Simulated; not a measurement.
The elements of this relaxed trial crystal are hidden behind letters.

```
lattice vectors (Å)
   3.2304    0.0000    0.0000
  -1.6152    2.7976    0.0000
   0.0000    0.0000    4.1662
fractional positions
X 0.6667 0.3333 0.5000
Z 0.0000 0.0000 0.0000
```

Theory: DFT PBE, scalar-relativistic, plane waves, PAW. The final run on the 2-atom cell used 420 eV, a Γ-centred 18×18×16 mesh, 0.10 eV smearing and no spin polarisation.

```
Space group                                 : P-6m2 (No. 187)
Conventional cell                           : a = 3.230 Å, c = 4.166 Å
Volume per atom                             : 18.83 Å³
Density                                     : 5.59 g/cm³
Energy over the elements                    : −0.69 eV/atom
Gap on the 18×18×16 mesh of the 2-atom cell : 0 eV (a metal)
```

Energies are uncorrected and count from the elements' standard states at the same level.

Problem. X is a d-block element of period 5 and Z is a p-block element of period 3. Which elements are they?

Solution. X = Zr, Z = Cl, so the formula is ZrCl. Density times volume gives a mean mass of 5.59 × 18.83/1.6605 = 63.4 u per atom, and this set has 63.3 u. Zr has 6 Cl at 2.80 Å and 6 Zr at 3.23 Å; Cl is surrounded by 6 Zr at 2.80 Å and 6 Cl at 3.23 Å. Other sets within the hints have nearly the same mass, so mass alone doesn't settle it; this one was computed.

An odd number of electrons in the primitive cell allows no gap without spin; a larger cell or a magnetic state could open one. Symmetry constrained the relaxation, so the result can be a saddle point. Another cell of ZrCl relaxed alike, in R-3m (a cell as deposited in COD), lies 0.64 eV/atom lower, so this cell isn't the stable form at this level.

Wall-clock times, where recorded: PBE single point (2 runs, 2 atoms), 0.8 to 3.4 s each; PBE cell relaxation (2 runs, 2 to 4 atoms), 91 s to 5.6 min each. They ran on one thread of Intel Xeon 6975P-C (Granite Rapids). Launch command: `dft run input.yaml --threads 1 --pin off --max-ram 2560MiB --backend cpu --events-out ev --progress --plain --runs-dir out`. Each time covers all that its run computed. The hosts were shared, so the times are rough. The program was a development build.
